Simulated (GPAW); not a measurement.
Si:

```
Si
1.0
     0.00000    2.72185    2.72185
     2.72185    0.00000    2.72185
     2.72185    2.72185    0.00000
Si
2
Cartesian
  2.7219 2.7219 2.7219
  4.0828 4.0828 4.0828
```

Base run:

```yaml
Program: GPAW 26.7.0
Functional: SCAN
Potentials_or_basis: GPAW PAW data sets (gpaw-data 1.2.1)
Cutoff: 600 eV
Basis: pw
k_mesh: 8 × 8 × 8
Occupations: fermi-dirac, width 0.05 eV
Spin: no spin polarisation
```

Its results: band gap on the k mesh 0.87 eV, indirect (least direct gap 2.85 eV); pressure -0.5 GPa.

Task: After a change of settings the same cell gave: band gap on the k mesh 0.68 eV, indirect (least direct gap 2.56 eV); pressure 3.2 GPa. Which change was it?
A. functional from SCAN to rSCAN; band points from 60 to 100
B. functional from SCAN to TASK; band points from 60 to 100
C. functional from SCAN to RPBE; potentials or basis from GPAW PAW data sets (gpaw-data 1.2.1) to the program's PAW data sets (release 1.2.1) made for this functional

Result: C.

Caveats: the PAW data sets were made with another functional, which shifts forces and pressure a little (some runs).

Runs at the PBE level aren't shown here.

Wall times with 2 atoms in the input: RPBE band structure, 24 s; SCAN band structure, 88 s; rSCAN band structure, 1.9 min; TASK band structure, 2.2 min. They ran on one thread of Arm Neoverse V1. The times give a sense of scale, and aren't a controlled comparison. The hosts were shared with other jobs.
